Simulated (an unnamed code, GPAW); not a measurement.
## A script for MgCdTe$_{2}$ (GLLB-SC)

These are simulated results from GPAW 26.7.0, not measurements. The cell began as a database structure and was relaxed with r2SCAN in plane waves (unnamed code). It may be hypothetical. All runs are without spin polarisation.

The symmetry is I-42d (No. 122, tetragonal); a = 6.506 Å, c = 13.041 Å in the conventional setting, 34.50 Å³ an atom. Around Mg lie 4 Te at 2.80 Å; around Cd lie 4 Te at 2.84 Å; around Te lie 2 Mg at 2.80 Å and 2 Cd at 2.84 Å.

GLLB-SC is a model potential. Its fundamental gap is the Kohn-Sham gap plus a derivative discontinuity, which the script evaluates at the band edges among the listed k points. Its total energy isn't variational and serves nothing here.

run.py reads:

```python
import json
from ase import Atoms
from gpaw import GPAW, PW, FermiDirac

atoms = Atoms(['Mg', 'Mg', 'Cd', 'Cd', 'Te', 'Te', 'Te', 'Te'],
              cell=[[-3.25287103, 3.25287103, 6.52039442], [3.25287103, -3.25287103, 6.52039442], [3.25287103, 3.25287103, -6.52039442]],
              scaled_positions=[[0.75, 0.25, 0.5], [0.0, 0.0, 0.0], [0.25, 0.75, 0.5], [0.5, 0.5, 0.0], [0.631072082, 0.625, 0.506072082], [0.118927918, 0.125, 0.493927918], [0.875, 0.368927918, 0.993927918], [0.375, 0.881072082, 0.006072082]],
              pbc=True)
calc = GPAW(mode=PW(400), xc='GLLBSC', kpts={'size': (4, 4, 4), 'gamma': True},
            occupations=FermiDirac(0.02), maxiter=100, legacy_gpaw=True, txt='gpaw.txt')
atoms.calc = calc
res = {'energy': atoms.get_potential_energy(force_consistent=True)}
res['electrons'] = calc.get_number_of_electrons()
res['k'] = calc.get_ibz_k_points().tolist()
res['levels'] = [calc.get_eigenvalues(kpt=i).tolist() for i in range(len(res['k']))]
points = [[0.0, 0.0, 0.0], [0.0, 0.0, 0.5], [0.25, 0.25, 0.25], [0.0, 0.5, 0.0], [0.5, 0.5, -0.5], [0.312219, 0.687781, -0.312219], [-0.312219, 0.312219, 0.312219], [-0.124439, 0.124439, 0.5], [0.5, 0.5, -0.124439]]
bands = calc.fixed_density(kpts=points, symmetry='off', nbands=round(res['electrons']) // 2 + 6, convergence={'bands': -2}, txt='bands.txt')
res['points'] = [bands.get_eigenvalues(kpt=i).tolist() for i in range(len(points))]
homo, lumo = bands.get_homo_lumo()
potential = calc.hamiltonian.xc.response.calculate_discontinuity_potential(homo, lumo)
res['discontinuity'] = bands.hamiltonian.xc.response.calculate_discontinuity(potential)
json.dump(res, open('results.json', 'w'))
print('free energy (eV):', round(res['energy'], 5))
```

Command: `python run.py`.

The log gpaw.txt, trimmed of paths, versions and times, then the last line on the terminal. An iter line gives the energy in eV and the logarithms of the changes of orbitals (plane waves alone) and density (c: converged):

```
___ ___ ___ _ _ _
 |   |   |_  | | | |

 | | | | | . | | | |

 |__ |  _|___|_____|  26.7.0
 |___|_|

Input parameters:
  kpts: {gamma: True,
         size: (4, 4, 4)}
  maxiter: 100
  mode: {ecut: 400.0,
         name: pw}
  occupations: {fixmagmom: False,
                name: fermi-dirac,
                width: 0.02}
  xc: GLLBSC

System changes: positions, numbers, cell, pbc, initial_charges, initial_magmoms

Initialize ...

species:
  Mg:
    name:    Magnesium
    Z:       12.0
    valence: 10
    core:    2
    charge:  0.0  # [|e|]
    compensation charges:
      type: gauss
      rc: 0.33  # [Å]
      lmax: 2
    cutoffs:
      filter: 1.86  # [Å]
      core: 0.54  # [Å]
    projectors
    | kind |    occ | energy [eV] | rcut [Å] |

    |------|--------|-------------|----------|

    |   2s |  2.000 |     -81.998 |    1.090 |

    |   3s |  2.000 |      -6.877 |    1.090 |

    |   2p |  6.000 |     -48.239 |    1.085 |

    |   3p |  0.000 |      -3.605 |    1.085 |

    |    d |        |       0.000 |    1.037 |

    Using partial waves for Mg as LCAO basis

  Cd:
    name:    Cadmium
    Z:       48.0
    valence: 12
    core:    36
    charge:  0.0  # [|e|]
    compensation charges:
      type: gauss
      rc: 0.38  # [Å]
      lmax: 2
    cutoffs:
      filter: 2.12  # [Å]
      core: 2.62  # [Å]
    projectors
    | kind |    occ | energy [eV] | rcut [Å] |

    |------|--------|-------------|----------|

    |   5s |  2.000 |      -8.047 |    1.191 |

    |   5p |  0.000 |      -3.235 |    1.228 |

    |   4d | 10.000 |     -14.478 |    1.164 |

    |    s |        |      19.165 |    1.191 |

    |    p |        |      23.976 |    1.228 |

    |    d |        |      12.733 |    1.164 |

    Using partial waves for Cd as LCAO basis

  Te:
    name:    Tellurium
    Z:       52.0
    valence: 6
    core:    46
    charge:  0.0  # [|e|]
    compensation charges:
      type: gauss
      rc: 0.36  # [Å]
      lmax: 2
    cutoffs:
      filter: 2.09  # [Å]
      core: 3.17  # [Å]
    projectors
    | kind |    occ | energy [eV] | rcut [Å] |

    |------|--------|-------------|----------|

    |   5s |  2.000 |     -17.259 |    1.180 |

    |   5p |  4.000 |      -8.515 |    1.196 |

    |    s |        |       9.952 |    1.180 |

    |    p |        |      18.697 |    1.196 |

    |    d |        |       0.000 |    1.238 |

    Using partial waves for Te as LCAO basis

Reference energy: -1053925.255285  # eV

Spin-paired calculation

Convergence criteria:
 Maximum [total energy] change in last 3 cyles: 0.0005 eV / valence electron
 Maximum integral of absolute [dens]ity change: 0.0001 electrons / valence electron
 Maximum integral of absolute [eigenst]ate change: 4e-08 eV^2 / valence electron
 Maximum number of scf [iter]ations: 100
 (Square brackets indicate name in SCF output, whereas a 'c' in
 the SCF output indicates the quantity has converged.)

Symmetries present (total): 4

  ( 1  0  0)  ( 0  1  0)  ( 0  0  1)  (-1 -1 -1)
  ( 0  1  0)  ( 1  0  0)  (-1 -1 -1)  ( 0  0  1)
  ( 0  0  1)  (-1 -1 -1)  ( 0  1  0)  ( 1  0  0)

64 k-points: 4 x 4 x 4 Monkhorst-Pack grid + [1/8,1/8,1/8]
14 k-points in the irreducible part of the Brillouin zone
       k-points in crystal coordinates                weights
   0:     0.00000000    0.00000000    0.00000000          1/64
   1:     0.25000000   -0.25000000    0.00000000          4/64
   2:     0.25000000   -0.25000000    0.25000000          4/64
   3:     0.25000000    0.00000000    0.00000000          8/64
   4:     0.25000000    0.25000000   -0.25000000          2/64
   5:     0.25000000    0.25000000    0.25000000          2/64
   6:     0.50000000    0.00000000    0.25000000          8/64
   7:     0.50000000    0.00000000    0.50000000          4/64
   8:     0.50000000    0.25000000    0.00000000          8/64
   9:     0.50000000    0.25000000    0.25000000          8/64
          ...
  13:     0.50000000    0.50000000    0.50000000          1/64

Wave functions: Plane wave expansion
  Cutoff energy: 400.000 eV
  Number of coefficients (min, max): 4941, 5050
  Pulay-stress correction: 0.000000 eV/Ang^3 (de/decut=0.000000)
  Using FFTW library
  ScaLapack parameters: grid=1x1, blocksize=None
  Wavefunction extrapolation:
    Improved wavefunction reuse through dual PAW basis

Occupation numbers: Fermi-Dirac:
  width: 0.0200  # eV

Eigensolver
   Davidson(niter=2)

Densities:
  Coarse grid: 40*40*40 grid
  Fine grid: 80*80*80 grid
  Total Charge: 0.000000

Density mixing:
  Method: separate
  Backend: msr1
  Linear mixing parameter: 0.05
  old densities: 10
  Width of damping distribution: 1.1
  Damping of long wavelength oscillations: 20

Hamiltonian:
  XC and Coulomb potentials evaluated on a 80*80*80 grid
  Using the GLLBSC Exchange-Correlation functional
  External potential:
    NoExternalPotential

XC parameters: GLLBSC functional being used consists of
  -----------------------------------------------------------------------
  | Weight | Module     | Description                                   |

  -----------------------------------------------------------------------
  |  1.000 | SCREENING  | GGA_X_PBE_SOL with 2 nearest neighbor stencil |

  |  1.000 | RESPONSE   | eps=0.0500 eV                                 |

  |  1.000 | XC         | GGA_C_PBE_SOL with 2 nearest neighbor stencil |

  -----------------------------------------------------------------------

Total number of cores used: 1

Number of atoms: 8
Number of atomic orbitals: 50
Number of bands in calculation: 45
Number of valence electrons: 68
Bands to converge: occupied

... initialized

Initializing position-dependent things.

Density initialized from atomic densities
Creating initial wave functions:
  45 bands from LCAO basis set
Positions:
   0 Mg    -0.000000    3.252871    3.260197    ( 0.0000,  0.0000,  0.0000)
   1 Mg     0.000000    0.000000    0.000000    ( 0.0000,  0.0000,  0.0000)
   2 Cd     3.252871    0.000000    3.260197    ( 0.0000,  0.0000,  0.0000)
   3 Cd     0.000000    0.000000    6.520394    ( 0.0000,  0.0000,  0.0000)
   4 Te     1.626436    1.665939    4.890296    ( 0.0000,  0.0000,  0.0000)
   5 Te     1.626436    1.586932   -1.630099    ( 0.0000,  0.0000,  0.0000)
   6 Te     1.586932    4.879307    1.630099    ( 0.0000,  0.0000,  0.0000)
   7 Te     1.665939   -1.626436    8.150493    ( 0.0000,  0.0000,  0.0000)

Unit cell:
           periodic     x           y           z      points  spacing
  1. axis:    yes   -3.252871    3.252871    6.520394    40     0.1455
  2. axis:    yes    3.252871   -3.252871    6.520394    40     0.1455
  3. axis:    yes    3.252871    3.252871   -6.520394    40     0.1150

  Lengths:   7.979842   7.979842   7.979842
  Angles:  131.887163 131.887163  70.407299

Effective grid spacing dv^(1/3) = 0.1628

iter:   1   -25.979506
iter:   2   -27.563844   -0.69  -1.27
iter:   3   -26.907681   -1.50  -1.11
iter:   4   -25.753554   -0.98  -1.25
iter:   5   -25.668142   -2.20  -1.61
iter:   6   -25.756313   -2.48  -1.68
iter:   7   -25.827143   -2.87  -1.52
iter:   8   -25.897618   -3.51  -1.61
iter:   9   -25.836045   -3.55  -1.71
iter:  10   -26.016100   -2.57  -1.67
iter:  11   -25.886330   -3.53  -2.67
iter:  12   -25.849326   -3.59  -2.59
iter:  13   -25.891222   -4.01  -2.64
iter:  14   -25.865661   -5.40  -3.43
iter:  15   -25.871883c  -6.12  -3.69
iter:  16   -25.868330c  -6.64  -4.32c
iter:  17   -25.869513c  -7.12  -4.28c
iter:  18   -25.868802c  -7.77c -4.94c

Converged after 18 iterations.

Energy contributions relative to reference atoms: (reference = -1053925.255285)

Kinetic:       +145.430197
Potential:     -129.250466
External:        +0.000000
XC:             -39.201162
Entropy (-ST):   -0.000000
Local:           -2.847371
SIC:             +0.000000
--------------------------
Free energy:    -25.868802
Extrapolated:   -25.868802

GLLBSC response reference energy: 1.65871 eV (from HOMO)

Showing only first 2 kpts
 Kpt  Band  Eigenvalues  Occupancy
  0    32      1.65190    2.00000
  0    33      1.65870    2.00000
  0    34      3.62386    0.00000
  0    35      4.69036    0.00000

  1    32      1.12852    2.00000
  1    33      1.54140    2.00000
  1    34      4.66950    0.00000
  1    35      4.86922    0.00000

Fermi level: 2.35898

Gap: 1.965 eV
Transition (v -> c):
  (s=0, k=0, n=33, [0.00, 0.00, 0.00]) -> (s=0, k=0, n=34, [0.00, 0.00, 0.00])
No difference between direct/indirect transitions

free energy (eV): -25.8688
```

The gap in the log is over the mesh alone; results.json adds the listed points. GLLB-SC gives a gap of 2.83 eV (1.965 eV Kohn-Sham over the listed points plus 0.862 eV discontinuity). On the same cell, plane-wave PBE (unnamed code, 6×6×6 k points and the special points) gives a gap of 1.54 eV and r2SCAN a gap of 2.10 eV; on shared hosts these took about 23 and 46 core-seconds on the 8-atom cell. Spin-orbit coupling, left out in all these runs, can cut or reorder the gap by tenths of an eV, up to about 1 eV with Pb or Bi.

No spin-orbit coupling is included; it can move band edges with weight on the heavy atoms by tenths of an eV.
